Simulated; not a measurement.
Input of a run:

File input.yaml:

```yaml
crystal:
  lattice:
    - [-1.866399, 1.866399, 5.966931]
    - [1.866399, -1.866399, 5.966931]
    - [1.866399, 1.866399, -5.966931]
  atoms:
    - { symbol: Cu, position: [0.0, 0.0, 0.0] }
    - { symbol: F, position: [0.0, 0.5, 0.5] }
    - { symbol: F, position: [0.5, 0.0, 0.5] }
kpoints:
  mp_grid: { grid: [10, 10, 10] }
  band_path:
    path:
      - [0.0, 0.0, 0.0]
      - [-0.5, 0.5, 0.0]
      - [-0.5, 0.5, -0.0489189311]
      - [-0.2744594655, 0.2744594655, -0.2744594655]
      - [0.0, 0.0, 0.0]
      - [0.5, 0.5, -0.5]
      - [0.2744594655, 0.7255405345, -0.7255405345]
      - [0.0, 0.5, -0.5]
    npoints: 8
scf:
  occupations: { method: fermi_dirac, width: 0.05 }
hamiltonian:
  xc: pbesol
  pseudopotentials:
    kind: all_electron
    lapw: { basis_error: 0.002 }
    relativity: none
output:
  forces: true
  stress: true
  eigenvalues: true
```

Potentials or basis: all-electron LAPW, non-relativistic.

The run is started by

```console
$ dft run input.yaml --threads 2 --pin off --max-ram 8192MiB --backend cpu --events-out ev --progress --plain --runs-dir out
```

Question: Predict the band gap along the path.

Answer: None (metal or under the smearing width).

Question: Estimate the pressure.

Answer: -0.7 GPa.

Levels at the corners of the path, in eV from the Fermi level:
| point | band 16 | band 17 | band 18 | band 19 | band 20 | band 21 | band 22 | band 23 |
| --- | --- | --- | --- | --- | --- | --- | --- | --- |
| Γ | -1.64 | -1.64 | -1.51 | -1.46 | 3.90 | 7.72 | 8.50 | 12.64 |
| X | -0.62 | -0.56 | -0.56 | 1.70 | 7.74 | 9.00 | 9.79 | 11.05 |
| Y | -0.63 | -0.59 | -0.58 | 1.63 | 7.67 | 8.87 | 9.85 | 10.68 |
| S | -1.44 | -0.78 | -0.59 | -0.19 | 6.98 | 7.05 | 8.53 | 10.09 |
| Γ | -1.64 | -1.64 | -1.51 | -1.46 | 3.90 | 7.72 | 8.50 | 12.64 |
| Z | -1.64 | -1.64 | -1.51 | -1.45 | 4.70 | 5.46 | 11.61 | 12.16 |
| S1 | -1.44 | -0.78 | -0.59 | -0.19 | 6.98 | 7.05 | 8.53 | 10.09 |
| N | -1.44 | -0.76 | -0.57 | -0.17 | 6.91 | 7.18 | 8.96 | 9.48 |

Caveat: an odd number of electrons without spin polarisation forces a metal; a magnetic or distorted state may lie lower; the run has no spin polarisation; semilocal functionals often make such compounds metallic where correlation or magnetic order opens a gap, which also shifts bond lengths.

Time and hardware: the PBEsol band structure behind this (3 atoms in its input) took 29 s on 2 threads of Intel Xeon 6975P-C (Granite Rapids), with a peak memory of 1.1 GiB. The host was shared, and the program was a development build.
